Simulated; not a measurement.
**Na3MoO3F3: relaxing the atoms in a fixed cell**

Aim: in Na3MoO3F3, a crystal from a database, its volume scaled a little, relax the atoms in a fixed cell, then read levels, charges and fields where it ends.

Method: DFT, PBE, collinear spin, plane waves, PAW.

## (1) Geometry

The structure is trigonal, space group R3 (No. 146). Conventional cell: a = 5.666 Å, b = 5.666 Å, c = 14.636 Å, α = 90.00°, β = 90.00°, γ = 120.00°. Na (site symmetry 3) has 3 F at 2.36 Å and 3 O at 2.38 Å as nearest neighbours. Around F (site symmetry 1) lie 1 Mo at 2.13 Å and 3 Na at 2.28 to 2.36 Å. O (site symmetry 1) has 1 Mo at 1.78 Å and 3 Na at 2.38 to 2.56 Å as nearest neighbours. Mo (site symmetry 3) is surrounded by 3 O at 1.78 Å and 3 F at 2.13 Å. Na (site symmetry 3) is surrounded by 3 F at 2.28 Å and 3 O at 2.56 Å. Na (site symmetry 3) is surrounded by 3 F at 2.28 Å and 3 O at 2.43 Å.

The coordinates stand in the input below.

It starts from an earlier solution of the starting cell (checkpoint.read).

## (2) The walk to rest

The input, input.yaml:

```yaml
crystal:
  lattice:
    - [5.87390468, 0.0, 0.0]
    - [3.14150968, 4.96323715, 0.0]
    - [3.14150968, 1.72949053, 4.65215504]
  atoms:
    - { symbol: Na, position: [0.7725, 0.7725, 0.7725] }
    - { symbol: F, position: [0.6474, 0.1754, 0.868] }
    - { symbol: F, position: [0.868, 0.6474, 0.1754] }
    - { symbol: F, position: [0.1754, 0.868, 0.6474] }
    - { symbol: O, position: [0.3081, 0.7458, 0.0994] }
    - { symbol: O, position: [0.0994, 0.3081, 0.7458] }
    - { symbol: O, position: [0.7458, 0.0994, 0.3081] }
    - { symbol: Mo, position: [0.0, 0.0, 0.0], spin: 2.0 }
    - { symbol: Na, position: [0.2651, 0.2651, 0.2651] }
    - { symbol: Na, position: [0.49, 0.49, 0.49] }
kpoints:
  mp_grid: { grid: [4, 4, 4], shift: [0, 0, 0] }
magnetization:
  spin_polarized: true
scf:
  occupations: { method: fermi_dirac }
  lower_state_search: "off"
hamiltonian:
  pseudopotentials: { kind: paw }
  xc: pbe
basis:
  ecutwfc: 420
  fft_grid_basis: typed
relax:
  max_steps: 80
  f_tol: 0.03
output:
  forces: true
  stress: true
  eigenvalues: true
  bader: false
  populations: true
  elf: true
  write_potential: true
  volumetric_format: npy
  dos:
    e_range: [-12, 8]
    de: 0.05
    projected: { site_lists: { F: [F], Mo: [Mo], Na: [Na], O: [O] } }
  write_density: true
checkpoint:
  read: saved_state
```

The run is started by

```bash
> dft run input.yaml --threads 2 --pin off --max-ram 4096MiB --backend cpu --events-out ev --progress --plain --runs-dir out
```

What it wrote, cut to the lines that bear on the results:

```text
Warning: crystal.lattice misses the space group found at crystal.symmetry.tolerance 1.0e-5 in a digit that the deck types, which is why this is a warning: making the lattice exact moves one of its numbers by a whole unit of that number's last typed decimal, or more. The operation that it [...]
Warning: output.stress: scf.convergence.dr2_threshold = 1e-7 eV (the SCF's general default) is looser than the 1e-9 eV advised for a printed stress (1e-10 eV for each atom of the cell: 10). What an SCF threshold leaves in a stress goes as its square root, and in the free energy as the [...]
Warning: checkpoint.read: basis.xc_grid differs: saved 1, current 2 (points along each axis for each point of the dense box; where the key is left out runs that use forces, runs that use the stress, dielectric runs by a finite field, finite-displacement phonons, runs of [...]
Warning: RAYON_NUM_THREADS=2 ignored (pool sized by the plan → 2); use --threads N
[...]
Pseudopotentials: kind: paw
Pseudopotential: Na, paw, valence charge 9, recommended cutoff 420 eV (normal), Na.paw
Pseudopotential: F, paw, valence charge 7, recommended cutoff 420 eV (normal), F.paw
Pseudopotential: O, paw, valence charge 6, recommended cutoff 420 eV (normal), O.paw
Pseudopotential: Mo, paw, valence charge 14, recommended cutoff 420 eV (normal), Mo.paw
Functional definition: PBE
[...]
Crystal: 10 atoms, lattice volume = 135.627 Å³
Basis set: ecut = 420 eV, 2675 PW (Γ), exchange–correlation on 80×80×80 points (8 copies of the dense FFT grid, shifted against one another)
Bands: 51, of which v1, the nominal top of the filled ones, is band 40 counted from 1 (39 counted from 0)
Symmetry: 3 space group operations
Space group: R3 (ITA 146), of the structure as read, at distance tolerance 5.1e-5 Å
Magnetic group: BNS 146.10 (UNI 1240), of the structure as read, at distance tolerance 5.1e-5 Å
k-points: 14 of 64 (time reversal used)
[...]
Starting moments: Σ|m| = 2 μB on 1 of 10 sites; this step starts from the density that it was given
[...]
SCF iter   1: F=—  HF=-13551.093150 eV  |F-HF|=—  |Δ(HF+E_count)|=         —  Δρ=4.79e-3 (↑4.70e-3 ↓4.79e-3)  dr2=7.53e-3  dr2_m=5.71e-5  M=-0.000 μB ∫|m|=0.003 μB  β_m=1.00  ethr=9.43e-6  ⟨swp⟩=2.6  Hψ=7821  notcnv=0
[...]
spin=Collinear: Resta preconditioning applied to the charge; magnetization (m = ρ↑ − ρ↓) channel mixes plain (no charge-response kernel on spin).
[...]
spin-set hold released at iteration 7 (site moments contracting): the magnetisation degrees of freedom join the quasi-Newton model from the next iteration; the mixer history was flushed
[...]
WARN: the starting moments were not kept: the SCF closed with an absolute magnetisation of 1.3e-6 μB, where they sum to 2 μB in size (1 site). That is at most 0.1 of that sum. Measured as dr2_m measures the in/out step, that magnetisation stands 1.2e-13 eV from none, at or under the [...]
relax step   1: F+E_penalty+E_count = -13551.32176151 eV  Δ(F+E_penalty+E_count) = +0.000e0 eV  max|allowed force component| = 5.625e-1 eV/Å  Δτ_max = 0.0000 Å  (12 SCF iters, accepted)
[...]
spin=Collinear: Resta preconditioning applied to the charge; magnetization (m = ρ↑ − ρ↓) channel mixes plain (no charge-response kernel on spin).
[...]
SCF iter   4: F=—  HF=-13551.336702 eV  |F-HF|=—  |Δ(HF+E_count)|=   1.97e-4  Δρ=1.12e-4 (↑1.11e-4 ↓1.12e-4)  dr2=9.91e-5  dr2_m=5.24e-8  M=0.000 μB ∫|m|=0.000 μB  β_m=0.55  ethr=1.56e-6  ⟨swp⟩=2.2  Hψ=1834  notcnv=0  defer=92
```

## (3) The output, continued

Output, continued, cut to the lines that bear on the results:

```text
SCF iter   5: F=-13551.336692 eV  HF=-13551.336692 eV  |F-HF|=3.89e-7  |Δ(HF+E_count)|=   9.54e-6  Δρ=4.21e-5 (↑4.21e-5 ↓4.09e-5)  dr2=8.22e-6  dr2_m=5.97e-9  M=0.000 μB ∫|m|=0.000 μB  ethr=2.47e-8  ⟨swp⟩=14.2  Hψ=10456  notcnv=0
[...]
relax step   2: F+E_penalty+E_count = -13551.33669250 eV  Δ(F+E_penalty+E_count) = -1.493e-2 eV  max|allowed force component| = 2.263e-1 eV/Å  Δτ_max = 0.0323 Å  (5 SCF iters, dr2 threshold 1.98e-5 eV, accepted)
[...]
relax step   4: F+E_penalty+E_count = -13551.34020990 eV  Δ(F+E_penalty+E_count) = -7.549e-4 eV  max|allowed force component| = 5.308e-2 eV/Å  Δτ_max = 0.0138 Å  (8 SCF iters, accepted)
[...]
relax step   5: F+E_penalty+E_count = -13551.34070683 eV  Δ(F+E_penalty+E_count) = -4.969e-4 eV  max|allowed force component| = 8.343e-3 eV/Å  Δτ_max = 0.0098 Å  (6 SCF iters, accepted)
SCF converged after 6 iterations
[...]
    - { symbol: O, position: [0.3084018215358835, 0.748700504693135, 0.09318487208202679] }
    - { symbol: O, position: [0.09318487208202669, 0.30840182153588364, 0.748700504693135] }
    - { symbol: O, position: [0.7487005046931349, 0.0931848720820268, 0.30840182153588364] }
    - { symbol: Mo, position: [-0.00042753308249016294, -0.0004275330824901628, -0.0004275330824901629] }
    - { symbol: Na, position: [0.2703976588629271, 0.2703976588629272, 0.27039765886292727] }
    - { symbol: Na, position: [0.49087707901754085, 0.49087707901754096, 0.49087707901754085] }
--- Löwdin populations: 10 sites ---
  site symbol       q [e]    m [muB]
     0     Na      8.2219     0.0000
     1      F      7.6216    -0.0000
     2      F      7.6216    -0.0000
     3      F      7.6216    -0.0000
     4      O      6.6304    -0.0000
     5      O      6.6304    -0.0000
     6      O      6.6304    -0.0000
     7     Mo     12.3014     0.0000
     8     Na      8.2127     0.0000
     9     Na      8.2159     0.0000
  spilling = 0.003652 (of n_electrons = 80.000000)
```

Run time: 54 s. Hardware: 2 threads of Arm Neoverse V2, shared host; peak memory 0.48 GiB.

The steps of the relaxation:

```tsv
step	energy from step 1 (eV/cell)	largest force component (eV/Å)
1	0.0000	0.5625
2	-0.0149	0.2263
3	-0.0177	0.0417
4	-0.0184	0.0531
5	-0.0189	0.0083
```

Step 1 is the start.

The atom that moved most is Na9, by 0.08 Å.

## (4) Density of states

States per cell by energy window, from dos.tsv and pdos.tsv (tetrahedra; eV from the Fermi level):

```tsv
from	to	total	F p	Mo d	O p
-7.0	-6.0	0.02	0.01	0.01	0.01
-6.0	-5.0	10.85	4.92	2.64	2.79
-5.0	-4.0	1.82	0.97	0.17	0.57
-4.0	-3.0	16.39	10.43	0.58	4.89
-3.0	-2.0	6.92	0.74	0.02	6.01
-2.0	-1.0	0.00	0.00	0.00	0.00
-1.0	0.0	0.00	0.00	0.00	0.00
0.0	1.0	0.00	0.00	0.00	0.00
1.0	2.0	0.04	0.00	0.02	0.01
2.0	3.0	5.96	0.26	3.38	1.92
3.0	4.0	0.00	0.00	0.00	0.00
4.0	5.0	0.39	0.01	0.05	0.02
5.0	6.0	4.17	0.21	1.88	0.89
```

On the mesh the valence top lies at -2.08 eV and the conduction bottom at 1.88 eV on this scale.

## (5) Atomic charges

Gathered by element (positive charge: electrons given up): Löwdin charges also hold the electrons that the projection spills.

```tsv
element	atoms	Löwdin charge (e)
Na	3	+0.78 to +0.79
F	3	-0.62
O	3	-0.63
Mo	1	+1.70
```

The Löwdin projection spills 0.4 % of the electrons and depends on the orbitals chosen; where it disagrees with Bader's partition, neither is an observable.

## (6) Real-space fields

Maps in the plane spanned by b and c at height 0.772 along a (axes of the input's cell), one cell: b runs left to right (18 points from zero), c bottom to top (18 points), 58° apart. Inside the augmentation spheres the fields are the smooth ones.

Valence density. Ten steps from '0' (0.01 e/Å³) to '9' (20.50 e/Å³), finer at the low end (step k begins (100^(k/10) - 1)/99 of the way up):
```
233210000000110001
244310000001453101
135431000001688410
124431000001599830
012321000000169851
000111000000015641
000000000000001111
000000000000000000
110000000000000011
332000000000000013
564200000111000013
677420000123210013
577631000135531012
356641000125653111
234431000013564211
122221000001343211
122211000000122111
122110000000001101
```

ELF. Ten even steps from '0' (0.00) to '9' (0.84):
```
564100000001210002
789730000004775002
689972001004756700
279985100001742650
037886200000474571
003565200000047772
000132100000001320
000000000000000000
763000000000000246
998500000132000479
999950000366410279
957983000589850059
964996000599995027
798997200489998203
258997300169999500
112565200037999610
011122100001577410
211000000000001101
```

Atoms within 0.2 Å of the plane, in fractions of b and c: Na at (0.77, 0.77), O at (0.09, 0.31).

Along short contacts, where the density is least:

```tsv
contact	length (Å)	minimum at (fraction)	density (e/Å³)	ELF
O5–Mo8	1.762	deep in a PAW sphere	–	–
F2–Mo8	2.140	0.47	0.526	0.15
F2–Na10	2.272	0.53	0.140	0.03
Na1–O5	2.372	0.45	0.122	0.02
```

## (7) Outcome

| quantity | value |
| --- | --- |
| moves | 4 |
| energy gained | 1.9 meV/atom |
| largest move | 0.08 Å (Na) |
| space group (0.01 Å), before / after | R3 / R3 |
| pressure left in the fixed cell | 1.1 GPa |
| gap (mesh) | 3.97 eV, indirect |
| least direct gap | 4.13 eV |
| moments | none |

In the fixed cell the largest move of an atom is 0.08 Å; the energy fell by 1.9 meV per atom. The run held to 3 symmetry operations, so a lower structure without them is not ruled out. There is a gap of 3.97 eV, with the least direct gap at 4.13 eV; within 0.7 eV of the edges the states project mainly on O p (88 %) below and Mo d (57 %) and O p (32 %) above. Gaps from semilocal functionals tend to lie below the measured ones. The state carries no moments. At the density minimum between F and Na (2.27 Å) the ELF is 0.03 and the density 0.14 e/Å³, a closed-shell (ionic or weak) contact.

Keep in mind: the SCF threshold is loose for a stress.
